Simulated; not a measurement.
# CoPd under changes of volume

One of the cells (13.473 Å³/atom); the others are scaled copies at fixed shape and fractional positions:

```
CELL_PARAMETERS angstrom
1.34593 0.77707 4.29392
-1.34593 0.77707 4.29392
0.00000 -1.55415 4.29392
ATOMIC_POSITIONS crystal
Pd 0.50000 0.50000 0.50000
Co 0.00000 0.00000 0.00000
```

The cell comes from a database or a generator and needn't be the stable form of this composition.

```yaml
Program: an electronic-structure code
Functional: PBEsol
Potentials_or_basis: all-electron LAPW, scalar-relativistic
Cutoff: 280 eV (chosen from the basis error)
Basis_error_allowed: 0.001 eV/atom
k_mesh: 11 × 11 × 11
Occupations: fermi-dirac, width 0.05 eV
Spin: collinear spin, ferromagnetic start
Starting_moments: "[0.0, 2.0] μB"
```

```tsv
volume (Å³/atom)	energy over the lowest point (meV/atom)	pressure (GPa)	moment (μB per cell)
12.665	0.00	1.7	2.17
12.934	0.98	-2.7	2.17
13.203	?	?	?
13.473	23.23	-10.1	2.19
13.742	42.93	-13.1	2.19
14.012	67.41	-15.8	2.19
14.281	96.10	-18.1	2.20
```

What does the run at 13.203 Å³/atom give?

Energy over the lowest point 8.99 meV/atom; pressure -6.6 GPa; moment 2.18 μB per cell.

Worked out: A Birch-Murnaghan fit of order 3 (a polynomial in V^(-2/3)) to the other rows has its minimum at 12.76 Å³/atom with B0 = V·E''(V) = 215 GPa and B' = 5.0 at fixed shape and positions, which overstates the stiffness. It gives 8.99 meV/atom at 13.203 Å³/atom, against the run's 8.99, and -dE/dV = -6.7 GPa, against -6.6. A straight line through the other rows of the moment, of slope 0.0187 μB per Å³/atom, gives 2.18 μB, against the run's 2.18.

Energies are extrapolated to zero smearing.

Run times: 7 timed runs behind this (PBEsol single point; inputs of 2 atoms) took 1.9 to 2.4 min of wall time each (median 2 min), on 2 threads of AMD EPYC 7R43 (Zen 3). Launch command: `dft run input.yaml --threads 2 --pin off --max-ram 6144MiB --backend cpu --events-out ev --progress --plain --runs-dir out`. The hosts were shared, so the times are rough. The program was a development build.
